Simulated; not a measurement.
SrAuSi3

The computed numbers are results of r²SCAN, scalar-relativistic (no spin polarisation) in a plane-wave PAW code at 500 eV, 10×10×10 k-mesh, Gaussian smearing of 0.05 eV. The datasets are the program's generated set soft_2.

```xyz
5
Lattice="-2.2060 2.2060 4.9835 2.2060 -2.2060 4.9835 2.2060 2.2060 -4.9835" Properties=species:S:1:pos:R:3 pbc="T T T"
Au    0.0000    0.0000    6.3078
Si    0.0000    0.0000    3.7875
Si    2.2060    0.0000    2.5473
Si    0.0000    2.2060    2.5473
Sr    0.0000    0.0000    9.9520
```

The chain of runs began from a structure of the Materials Project database, expanded in volume; all values here are this work's own. Such entries can be computed or ordered models and not known phases.

The cell has space group I4mm (read at 0.01 Å). In it the stress is 0.00, 0.00, 0.00, 0.00, 0.00, 0.00 GPa and the largest force component 0.000 eV/Å. Each change below starts from this cell, without further relaxation. Stress is in GPa, positive in compression, in the order xx, yy, zz, yz, xz, xy; energies are counted from the cell above and are free energies with the smearing's entropy, which match forces and stress in a metal.

Question: What happens when atom 1 (Au) is moved by 0.02 Å along y?

Answer: The energy changes by 1.4 meV per cell, and the force on it along the shift is -0.144 eV/Å (−F/u = 7.18 eV/Å²). Stress: 0.00, 0.02, 0.01, 0.18, 0.00, 0.00.
```tsv
atom	Fx (eV/Å)	Fy	Fz
Au1	0.000	-0.144	-0.003
Si2	0.000	0.017	0.000
Si3	0.000	0.101	0.004
Si4	0.000	0.004	0.000
Sr5	0.000	0.021	-0.001
```
In a harmonic crystal the energy would rise by −½F·u = ½ × 7.18 × 0.02² eV = 1.4 meV, which matches.

Question: A single strain component, atoms carried along, gave the stress -0.66, -1.50, -0.53, 0.00, 0.00, 0.00. Which component, and about how large?

Answer: An engineering strain of 1 % in yy; the energy changes by 4.7 meV per cell.

Question: All atoms and the cell are disturbed at random:
```xyz
5
Lattice="-2.1204 2.1718 4.9610 2.1660 -2.1831 4.9861 2.1721 2.2348 -4.9660" Properties=species:S:1:pos:R:3 pbc="T T T"
Au    0.0313    0.0075    6.3156
Si    0.1872   -0.0895    3.6033
Si    1.9013    0.1470    2.5939
Si    0.0337    2.2084    2.7336
Sr    0.1563   -0.0727    9.8528
```
Give the energy change, the stress and the forces.

Answer: 1536.6 meV per cell; stress 14.64, 6.45, 5.88, -0.33, -7.57, 1.75 GPa.
| atom | Fx (eV/Å) | Fy | Fz |
| --- | --- | --- | --- |
| Au1 | 0.310 | 0.227 | -0.166 |
| Si2 | -5.122 | 0.493 | 4.605 |
| Si3 | 5.053 | -0.162 | -3.450 |
| Si4 | 0.056 | -0.813 | -2.055 |
| Sr5 | -0.297 | 0.254 | 1.066 |

These numbers lack spin–orbit coupling. The cell is a metal with an odd number of electrons, and spin polarisation wasn't tried.

Time and hardware: 4 timed runs behind this (r2SCAN single point; inputs of 5 atoms) took 6.6 to 29 s of wall time each, on 4 threads of AMD EPYC 9R45 (Zen 5). Launch command: `dft run input.yaml --threads 4 --pin off --max-ram 7168MiB --backend cpu --events-out ev --progress --plain --runs-dir out`. The hosts were shared with other jobs. The program was a development build.
